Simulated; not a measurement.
# Cr (Im-3m): a series of runs, part 2 of 2

The steps go on from the part before.

## (4) Relaxation of cell and atoms, PBEsol, collinear spin, ferromagnetic start, target pressure 5 GPa, at which the enthalpy is minimised

Contents of input.yaml:

```yaml
crystal:
  lattice:
    - [-1.4844496776, 1.4844496776, 1.4844496776]
    - [1.4844496776, -1.4844496776, 1.4844496776]
    - [1.4844496776, 1.4844496776, -1.4844496776]
  atoms:
    - { symbol: Cr, position: [0.0, 0.0, 0.0], spin: 3.0 }
hamiltonian:
  xc: pbesol
  pseudopotentials: { kind: paw }
magnetization:
  spin_polarized: true
kpoints:
  mp_grid: { grid: [12, 12, 12] }
scf:
  occupations: { method: fermi_dirac, width: 0.05 }
output:
  forces: true
  stress: true
  eigenvalues: true
  write_density: true
  write_potential: true
  elf: true
  volumetric_format: npy
relax:
  f_tol: 0.01
  max_steps: 40
  cell: { stress_tol: 0.05, p_target: 5.0 }
```

Command:

```sh
dft run input.yaml --threads 2 --pin off --max-ram 5632MiB --backend cpu --events-out ev --progress --plain --runs-dir out
```

Run time: 6.8 s. Hardware: 2 threads of Arm Neoverse V2, shared host; peak memory 0.28 GiB.

It converged, with:

* Free energy: -3349.1968 eV
* Relaxed volume: 10.94 Å³/atom
* Relaxed cell: a = 2.422 Å, b = 2.422 Å, c = 2.422 Å, α = 109.47°, β = 109.47°, γ = 109.47°
* Space group after relaxing (to 0.05 Å): Im-3m (No. 229)
* Energy change on relaxing (the enthalpy is what falls): -224.0 meV/atom
* Ionic steps: 6
* Pressure after relaxing: 5.0 GPa
* Band gap on the k mesh: none (metal or under the smearing width)
* Net moment: 0.00 μB per cell
* Absolute moment: 0.00 μB per cell

The path:
| step | energy change (eV) | largest force (eV/Å) | volume (Å³) |
| --- | --- | --- | --- |
| 1 | 0.0000 | 0.0000 | 13.08 |
| 2 | -0.2262 | 0.0000 | 11.26 |
| 3 | -0.2205 | 0.0000 | 10.83 |
| 4 | -0.2250 | 0.0000 | 10.94 |
| 5 | -0.2249 | 0.0000 | 10.94 |
| 6 | -0.2240 | 0.0000 | 10.94 |

Final structure:
```yaml
crystal:
  lattice:
    - [-1.39839, 1.39839, 1.39839]
    - [1.39839, -1.39839, 1.39839]
    - [1.39839, 1.39839, -1.39839]
  atoms:
    - { symbol: Cr, position: [0.00000, 0.00000, 0.00000] }
```

Levels at points of the mesh, in eV from the Fermi level:
Spin up:
```
              k point  band 5  band 6  band 7  band 8  band 9  band 10
   (0.00, 0.00, 0.00)   -8.10   -0.96   -0.96   -0.96    1.23     1.23
  (0.00, 0.00, -0.50)   -4.75   -2.65    1.23    1.26    1.61     3.15
(-0.50, -0.50, -0.50)   -4.70   -4.70    2.71    2.71    2.71    11.05
```
Spin down:
| k point | band 3 | band 4 | band 5 | band 6 | band 7 | band 8 | band 9 | band 10 | band 11 | band 12 |
| --- | --- | --- | --- | --- | --- | --- | --- | --- | --- | --- |
| (0.00, 0.00, 0.00) | -42.43 | -42.43 | -8.10 | -0.96 | -0.96 | -0.96 | 1.23 | 1.23 | 22.69 | 22.69 |
| (0.00, 0.00, -0.50) | -42.77 | -42.44 | -4.75 | -2.65 | 1.23 | 1.26 | 1.61 | 3.15 | 10.58 | 17.45 |
| (-0.50, -0.50, -0.50) | -43.18 | -43.18 | -4.70 | -4.70 | 2.71 | 2.71 | 2.71 | 11.05 | 11.05 | 11.05 |

Caveat: the volume moved by over 15 %; the starting moments collapsed, and a magnetic state may lie lower; the plane-wave basis is chosen anew once the cell has moved, so the energies of steps on either side of that aren't comparable; the PAW data sets come from PBE, with cores solved anew for the run's functional, which leaves a small shift of forces and pressure; the starting moments weren't kept.

## (5) Relaxation of cell and atoms, PBEsol, collinear spin, ferromagnetic start, target pressure 10 GPa, at which the enthalpy is minimised

input.yaml: that of step 4 with these lines changed.

```diff
@@ -27,2 +27,2 @@
   max_steps: 40
-  cell: { stress_tol: 0.05, p_target: 5.0 }
+  cell: { stress_tol: 0.05, p_target: 10.0 }
```

Command:

```sh
dft run input.yaml --threads 2 --pin off --max-ram 5632MiB --backend cpu --events-out ev --progress --plain --runs-dir out
```

Wall time 7.1 s (2 threads of Arm Neoverse V2, shared host); peak memory 0.28 GiB.

It converged, with:

* Free energy: -3349.1887 eV
* Relaxed volume: 10.76 Å³/atom
* Relaxed cell: a = 2.409 Å, b = 2.409 Å, c = 2.409 Å, α = 109.47°, β = 109.47°, γ = 109.47°
* Space group after relaxing (to 0.05 Å): Im-3m (No. 229)
* Energy change on relaxing (the enthalpy is what falls): -215.8 meV/atom
* Ionic steps: 6
* Pressure after relaxing: 10.0 GPa
* Band gap on the k mesh: none (metal or under the smearing width)
* Net moment: 0.00 μB per cell
* Absolute moment: 0.00 μB per cell

The path:
```tsv
step	energy change (eV)	largest force (eV/Å)	volume (Å³)
1	0.0000	0.0000	13.08
2	-0.2270	0.0000	11.22
3	-0.2041	0.0000	10.60
4	-0.2176	0.0000	10.78
5	-0.2169	0.0000	10.76
6	-0.2158	0.0000	10.76
```

Final structure:
```
CELL_PARAMETERS angstrom
-1.39097 1.39097 1.39097
1.39097 -1.39097 1.39097
1.39097 1.39097 -1.39097
ATOMIC_POSITIONS crystal
Cr 0.00000 0.00000 0.00000
```

Levels at points of the mesh, in eV from the Fermi level:
Spin up:
```
              k point  band 3  band 4  band 5  band 6  band 7  band 8  band 9  band 10  band 11  band 12
   (0.00, 0.00, 0.00)  -42.40  -42.40   -8.15   -0.98   -0.98   -0.98    1.25     1.25    22.82    22.82
  (0.00, 0.00, -0.50)  -42.77  -42.41   -4.83   -2.71    1.28    1.28    1.65     3.22    10.79    17.56
(-0.50, -0.50, -0.50)  -43.20  -43.20   -4.81   -4.81    2.77    2.77    2.77    11.20    11.20    11.20
```
Spin down:
| k point | band 3 | band 4 | band 5 | band 6 | band 7 | band 8 | band 9 | band 10 | band 11 | band 12 |
| --- | --- | --- | --- | --- | --- | --- | --- | --- | --- | --- |
| (0.00, 0.00, 0.00) | -42.40 | -42.40 | -8.15 | -0.98 | -0.98 | -0.98 | 1.25 | 1.25 | 22.82 | 22.82 |
| (0.00, 0.00, -0.50) | -42.77 | -42.41 | -4.83 | -2.71 | 1.28 | 1.28 | 1.65 | 3.22 | 10.79 | 17.56 |
| (-0.50, -0.50, -0.50) | -43.20 | -43.20 | -4.81 | -4.81 | 2.77 | 2.77 | 2.77 | 11.20 | 11.20 | 11.20 |

Caveat: the volume moved by over 15 %; the starting moments collapsed, and a magnetic state may lie lower; the plane-wave basis is chosen anew once the cell has moved, so the energies of steps on either side of that aren't comparable; the PAW data sets come from PBE, with cores solved anew for the run's functional, which leaves a small shift of forces and pressure; the starting moments weren't kept.

## (6) Relaxation of cell and atoms, PBEsol, collinear spin, ferromagnetic start, target pressure 20 GPa, at which the enthalpy is minimised

input.yaml: that of step 5 with these lines changed.

```diff
@@ -20,6 +20,2 @@
   eigenvalues: true
-  write_density: true
-  write_potential: true
-  elf: true
-  volumetric_format: npy
 relax:
@@ -27,2 +23,2 @@
   max_steps: 40
-  cell: { stress_tol: 0.05, p_target: 10.0 }
+  cell: { stress_tol: 0.05, p_target: 20.0 }
```

Potentials or basis: built-in PAW.

Command:

```sh
dft run input.yaml --threads 2 --pin off --max-ram 5632MiB --backend cpu --events-out ev --progress --plain --runs-dir out
```

Wall time 6.8 s (2 threads of Arm Neoverse V2, shared host); peak memory 0.28 GiB.

Results (log left out):

| Quantity | Value |
| --- | --- |
| Free energy | -3349.1599 eV |
| Relaxed volume | 10.46 Å³/atom |
| Relaxed cell | a = 2.386 Å, b = 2.386 Å, c = 2.386 Å, α = 109.47°, β = 109.47°, γ = 109.47° |
| Space group after relaxing (to 0.05 Å) | Im-3m (No. 229) |
| Energy change on relaxing (the enthalpy is what falls) | -187.1 meV/atom |
| Ionic steps | 6 |
| Pressure after relaxing | 20.0 GPa |
| Band gap on the k mesh | none (metal or under the smearing width) |
| Net moment | 0.00 μB per cell |
| Absolute moment | 0.00 μB per cell |

The path:
```csv
step,energy change (eV),largest force (eV/Å),volume (Å³)
1,0.0000,0.0000,13.08
2,-0.2262,0.0000,11.26
3,-0.1356,0.0000,10.13
4,-0.1888,0.0000,10.46
5,-0.1883,0.0000,10.46
6,-0.1871,0.0000,10.46
```

Final structure:
```cif
data_structure
_symmetry_space_group_name_H-M 'P 1'
_symmetry_Int_Tables_number 1
_cell_length_a 2.3859
_cell_length_b 2.3859
_cell_length_c 2.3859
_cell_angle_alpha 109.471
_cell_angle_beta 109.471
_cell_angle_gamma 109.471
_cell_volume 10.46
loop_
_atom_site_label
_atom_site_type_symbol
_atom_site_fract_x
_atom_site_fract_y
_atom_site_fract_z
_atom_site_occupancy
Cr1 Cr 0.00000 0.00000 0.00000 1
```

Levels at points of the mesh, in eV from the Fermi level:
Spin up:
| k point | band 3 | band 4 | band 5 | band 6 | band 7 | band 8 | band 9 | band 10 | band 11 | band 12 |
| --- | --- | --- | --- | --- | --- | --- | --- | --- | --- | --- |
| (0.00, 0.00, 0.00) | -42.36 | -42.36 | -8.25 | -1.03 | -1.03 | -1.03 | 1.29 | 1.29 | 23.05 | 23.05 |
| (0.00, 0.00, -0.50) | -42.75 | -42.37 | -4.99 | -2.83 | 1.33 | 1.38 | 1.71 | 3.35 | 11.17 | 17.78 |
| (-0.50, -0.50, -0.50) | -43.22 | -43.22 | -5.02 | -5.02 | 2.88 | 2.88 | 2.88 | 11.50 | 11.50 | 11.50 |
Spin down:
```tsv
k point	band 5	band 6	band 7	band 8	band 9	band 10
(0.00, 0.00, 0.00)	-8.25	-1.03	-1.03	-1.03	1.29	1.29
(0.00, 0.00, -0.50)	-4.99	-2.83	1.33	1.38	1.71	3.35
(-0.50, -0.50, -0.50)	-5.02	-5.02	2.88	2.88	2.88	11.50
```

Caveat: the volume moved by over 15 %; the starting moments collapsed, and a magnetic state may lie lower; the plane-wave basis is chosen anew once the cell has moved, so the energies of steps on either side of that aren't comparable; the PAW data sets come from PBE, with cores solved anew for the run's functional, which leaves a small shift of forces and pressure; the starting moments weren't kept.
